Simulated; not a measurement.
The cell is an 8-atom cell of TlSe started from a crystallographic database; cell and atoms were relaxed with r2SCAN+rVV10. The symmetry is I4/mcm (No. 140, tetragonal); a = 8.022 Å, c = 7.028 Å in the conventional setting, 28.27 Å³ an atom. Tl is surrounded by 8 Se at 3.43 Å and 2 Tl at 3.51 Å; Tl is surrounded by 4 Se at 2.70 Å and 2 Tl at 3.51 Å; Se is surrounded by 6 Tl at 2.70–3.43 Å.

The questions ask for values computed with a PAW code on this geometry. Calculated for a static, non-magnetic cell.

Given (6×6×6 mesh): With PBE the bands overlap by 0.05 eV (counted from 1, band 58 peaks at M and band 59 bottoms out at X–P (0.50 of the way from X)): no gap.

Problem. Estimate the gap with PBE+SOC on 6×6×6.

Solution. With PBE+SOC the bands overlap by 0.08 eV (counted from 1, band 116 peaks at M and band 117 bottoms out at X–P (0.50 of the way from X)): no gap.

Problem. How does the gap change from PBE to r2SCAN (6×6×6)?

Solution. With r2SCAN the valence top lies at M and the conduction bottom at X–P (0.50 of the way from X), 0.16 eV higher; the smallest vertical gap, at Z, is 0.84 eV.

Problem. What does HSE06 give for the gap (4×4×4 mesh)?

Solution. With HSE06 the valence top lies at M and the conduction bottom at X–P (0.50 of the way from X), 0.48 eV higher; the smallest vertical gap, at Z, is 1.07 eV.

Problem. What do these levels agree on?

Solution. The levels disagree on the kind of gap: indirect with r2SCAN, HSE06; no gap with PBE, PBE+SOC.

Only the levels marked +SOC include spin-orbit coupling.

Where an edge lies off the special points, it is a point of the mesh or the k point where a search put PBE's edge or least direct gap, reused for the other functionals, whose own edges may lie a little apart; PBE's own value is read along its path and can be a few hundredths of an eV high.

Gaps or overlaps of about a tenth of an eV are at the limit of these meshes: between the points read a gap can be smaller or closed.

The meshes of the hybrids are coarse, so their gaps aren't converged to the digits shown.

Time and hardware: 6 timed runs behind this (inputs of 8 atoms) took 16 s to 2 min of wall time each (median 24 s), on 2 threads of AMD EPYC 7R13 (Zen 3), plus one NVIDIA H100 GPU for 2 of the runs. For example: PBE band structure, 21 s on 2 threads; r2SCAN single point, 27 s on 2 threads; r2SCAN+rVV10 relaxation, 71 s on 2 threads; HSE06 single point, 2 min on one NVIDIA H100 GPU, with 2 threads. Each time covers all that its run computed. The hosts were shared, and the program was a development build.
